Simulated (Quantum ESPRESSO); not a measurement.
Input of a Quantum ESPRESSO 7.5 run:

File pw.in:

```
&CONTROL
  calculation = 'scf'
  prefix = 'pwscf'
  outdir = './tmp'
  pseudo_dir = './pseudo'
  tprnfor = .true.
  tstress = .true.
  disk_io = 'nowf'
/
&SYSTEM
  ibrav = 0
  nat = 12
  ntyp = 3
  ecutwfc = 55
  ecutrho = 440
  nbnd = 48
  occupations = 'smearing'
  smearing = 'fd'
  degauss = 0.00367493
/
&ELECTRONS
  conv_thr = 2.4d-09
  electron_maxstep = 120
  mixing_beta = 0.5
/
ATOMIC_SPECIES
Ti    47.8670 ti_pbe_v1.4.uspp.F.UPF
O     15.9990 O.pbe-n-kjpaw_psl.0.1.UPF
Li     6.9400 li_pbe_v1.4.uspp.F.UPF
CELL_PARAMETERS angstrom
   2.5710433931   -4.2808173300    0.0000000000
   2.5710433931    4.2808173300    0.0000000000
  -1.8802585557    0.0000000000    4.6697643259
ATOMIC_POSITIONS crystal
Ti     0.5956760000    0.3950330000    0.7488800000
Ti     0.4084350000    0.5937250000    0.2504310000
O     -0.0027820000    0.5038890000   -0.0015050000
O      0.6355810000    0.7890800000    0.0057880000
O      0.4899650000   -0.0136910000    0.5033310000
O      0.3536110000    0.1991700000    0.9921060000
O      0.2034290000    0.3449740000    0.4781020000
O      0.8099890000    0.6645310000    0.5199960000
Li     0.2469380000    0.7739220000    0.7630960000
Li     0.9121600000    0.0752690000    0.7555290000
Li     0.7557610000    0.2430070000    0.2472870000
Li     0.0862390000    0.9356350000    0.2495360000
K_POINTS automatic
7 7 6 0 0 0
```

Potentials or basis: SSSP 1.3 efficiency PBE.

Command:

```sh
$ OMP_NUM_THREADS=1 mpirun -n 2 pw.x -nk 2 -in pw.in > pw.out
```

(1) Estimate the band gap on the k mesh.

(2) What does it give for the largest force?

(3) Predict the pressure.

Results:

(1) 2.42 eV, indirect (least direct gap 2.60 eV).

(2) 1.653 eV/Å.

(3) 4.3 GPa.

Caveat: an odd mesh through Γ misses points on the zone boundary, where band edges often lie.

A run of the PBE single point behind this (12 atoms in its input) took 4.6 min of wall time on 2 MPI ranks of Intel Xeon 6975P-C (Granite Rapids). The host was shared with other jobs, which can slow a run.
